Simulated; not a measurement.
The cell is a 5-atom cell of SrMg₂Sb₂ started from a crystallographic database; cell and atoms were relaxed with r2SCAN. It is trigonal, P-3m1 (No. 164); a = 4.724 Å, c = 7.862 Å in the conventional setting, 30.39 Å³ an atom. Sr has 6 Sb at 3.40 Å; Mg has 4 Sb at 2.87–2.90 Å; Sb has 4 Mg at 2.87–2.90 Å and 3 Sr at 3.40 Å.

```cif
data_structure
_symmetry_space_group_name_H-M 'P 1'
_symmetry_Int_Tables_number 1
_cell_length_a 4.7240
_cell_length_b 4.7240
_cell_length_c 7.8617
_cell_angle_alpha 90.000
_cell_angle_beta 90.000
_cell_angle_gamma 120.000
_cell_volume 151.94
loop_
_atom_site_label
_atom_site_type_symbol
_atom_site_fract_x
_atom_site_fract_y
_atom_site_fract_z
_atom_site_occupancy
Sr1 Sr 0.00000 0.00000 0.00000 1
Mg1 Mg 0.33333 0.66667 0.62741 1
Mg2 Mg 0.66667 0.33333 0.37259 1
Sb1 Sb 0.33333 0.66667 0.25808 1
Sb2 Sb 0.66667 0.33333 0.74192 1
```

5 runs of a PAW code on this cell differ in the functional (and in the settings that go with it). Levels are in eV from each run's valence top; v1 is the last filled band, c1 the first empty one.

Run A, mean stress -0.1 GPa (compression positive):
```tsv
point	v4	v3	v2	v1	c1	c2
Γ	-1.07	-0.02	0.00	0.00	2.80	2.98
M	-2.32	-1.75	-1.66	-1.09	2.12	4.01
K	-3.36	-1.85	-1.85	-1.81	3.38	4.87
A	-0.68	-0.68	-0.58	-0.58	2.91	3.57
L	-1.88	-1.80	-0.94	-0.88	2.60	2.83
H	-2.88	-2.55	-1.31	-1.31	3.39	3.39
```

Run B, mean stress -2.3 GPa (compression positive):
```tsv
point	v4	v3	v2	v1	c1	c2
Γ	-0.97	-0.01	0.00	0.00	1.49	1.51
M	-2.01	-1.60	-1.45	-0.99	0.93	2.64
K	-2.98	-1.62	-1.62	-1.57	2.13	3.35
A	-0.63	-0.63	-0.51	-0.51	1.53	2.25
L	-1.68	-1.61	-0.81	-0.76	1.36	1.65
H	-2.54	-2.28	-1.18	-1.18	2.10	2.10
```

Run C, mean stress 0.0 GPa (compression positive):
```tsv
point	v4	v3	v2	v1	c1	c2
Γ	-0.98	-0.01	0.00	0.00	2.12	2.34
M	-2.07	-1.58	-1.50	-0.98	1.36	3.17
K	-3.01	-1.65	-1.65	-1.61	2.60	3.93
A	-0.61	-0.61	-0.53	-0.53	2.18	2.84
L	-1.71	-1.64	-0.84	-0.78	1.77	2.07
H	-2.60	-2.27	-1.19	-1.19	2.58	2.58
```

Run D, mean stress -0.1 GPa (compression positive):
```tsv
point	v4	v3	v2	v1	c1	c2
Γ	-1.04	-0.01	0.00	0.00	2.19	2.38
M	-2.24	-1.70	-1.61	-1.05	1.51	3.36
K	-3.25	-1.78	-1.78	-1.74	2.75	4.20
A	-0.65	-0.65	-0.56	-0.56	2.29	2.95
L	-1.82	-1.75	-0.91	-0.85	1.98	2.21
H	-2.79	-2.46	-1.27	-1.27	2.76	2.76
```

Run E, mean stress +0.6 GPa (compression positive):
```tsv
point	v4	v3	v2	v1	c1	c2
Γ	-0.96	-0.01	0.00	0.00	1.58	1.68
M	-2.02	-1.59	-1.46	-0.98	0.99	2.72
K	-2.97	-1.63	-1.63	-1.57	2.20	3.42
A	-0.62	-0.62	-0.51	-0.51	1.64	2.33
L	-1.68	-1.61	-0.81	-0.76	1.41	1.69
H	-2.54	-2.26	-1.17	-1.17	2.15	2.15
```

Problem. Match the runs to LDA, PBE, r2SCAN, HSE06, PBE0.

Solution. A is PBE0, B is LDA, C is r2SCAN, D is HSE06, E is PBE. In order of the gap: LDA 0.93, PBE 0.99, r2SCAN 1.36, HSE06 1.51, PBE0 2.12 eV.

The values are computed, spin-unpolarised, and not measurements.

Spin-orbit coupling is left out, which matters wherever the heavy atoms make up the band edges.

The program warns that its thresholds are loose for a hybrid's stress.

The meshes of the hybrids are coarse, so their gaps aren't converged to the digits shown.

Wall times with 5 atoms in the input: LDA single point, 3.1 s on 2 threads; PBE band structure, 6 s on 2 threads; r2SCAN single point, 6 s on 2 threads; PBE relaxation, 9.9 s on 2 threads; r2SCAN relaxation, 20 s on 2 threads; HSE06 single point, 1.8 min on one NVIDIA H100 GPU, with 2 threads; PBE0 single point, 2 min on one NVIDIA H100 GPU, with 2 threads. They ran on 2 threads of AMD EPYC 7R13 (Zen 3), plus one NVIDIA H100 GPU for 2 of the runs. This isn't a like-for-like benchmark. The hosts were shared, so the times are rough. The program was a development build.
